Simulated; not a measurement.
## NaCuO2: levels along high-symmetry lines

```yaml
crystal:
  lattice:
    - [3.17398, -1.36817, 0.00000]
    - [3.17398, 1.36817, 0.00000]
    - [-3.06662, 0.00000, 5.21663]
  atoms:
    - { symbol: Na, position: [0.00000, 0.00000, 0.50000] }
    - { symbol: Cu, position: [0.00000, 0.00000, 0.00000] }
    - { symbol: O, position: [0.56904, 0.56904, 0.22804] }
    - { symbol: O, position: [0.43096, 0.43096, 0.77196] }
```

Atoms are numbered in the order listed.

Structure from Materials Project entry mp-4541 (possibly hypothetical), not relaxed further.

Theory: DFT, r2SCAN, all-electron LAPW, scalar-relativistic.

Numerical set-up: a Γ-centred 10×10×5 k mesh, Fermi–Dirac smearing of 0.02 eV, basis error target 1 meV/atom, no spin polarisation.

Points in fractions of the reciprocal vectors of this cell: Γ (0, 0, 0), C (-0.313, 0.313, 0), C2 (-0.687, -0.313, 0), Y2 (-0.5, -0.5, 0), M2 (-0.5, -0.5, 0.5), D (-0.721, -0.279, 0.5), D2 (-0.279, 0.279, 0.5), A (0, 0, 0.5). The path joins them by straight lines in the order Γ–C–C2–Y2–Γ–M2–D–D2–A; legs that retrace an earlier one aren't tabulated. Energies are in eV from the top of the valence band.

**Question.** Is there a gap, and where are the band edges?

**Answer.** 0.85 eV, indirect from A (0, 0, 0.5) to the line D2 (-0.279, 0.279, 0.5)–A (0, 0, 0.5).

**Question.** List the levels between -8 and 6 eV at the symmetry points.

**Answer.** 
Γ: -6.22, -5.28, -3.66, -2.79, -2.48, -1.98, -1.80, -1.38, -0.95, -0.09, 2.22, 4.74
C: -5.54, -4.87, -4.34, -4.07, -3.10, -2.67, -2.03, -1.64, -1.02, -0.68, 1.31
C2: -5.54, -4.87, -4.34, -4.07, -3.10, -2.67, -2.03, -1.64, -1.02, -0.68, 1.31
Y2: -5.77, -5.29, -4.26, -3.92, -2.45, -2.38, -1.75, -1.58, -1.23, -0.35, 2.26
M2: -5.96, -5.30, -4.20, -4.10, -2.51, -2.38, -1.52, -1.20, -1.13, -0.46, 2.19
D: -5.79, -4.43, -4.17, -3.67 (×2), -2.81, -2.49, -1.76, -1.03, -0.41, 1.65
D2: -5.79, -4.43, -4.17, -3.67 (×2), -2.81, -2.49, -1.76, -1.03, -0.41, 1.65
A: -5.68, -5.25, -3.61, -2.71, -2.48, -2.41, -1.77, -1.69, -1.47, 0.00, 2.32

Kohn–Sham gaps of semilocal functionals usually fall short of measured ones.

The run behind this (4 atoms in its input) took 1.9 min of wall time on one thread (processor not recorded). The command was `dft run input.yaml --threads 1 --pin off --max-ram 3072MiB --backend cpu --events-out ev --progress --plain --runs-dir out`. The program was a development build.
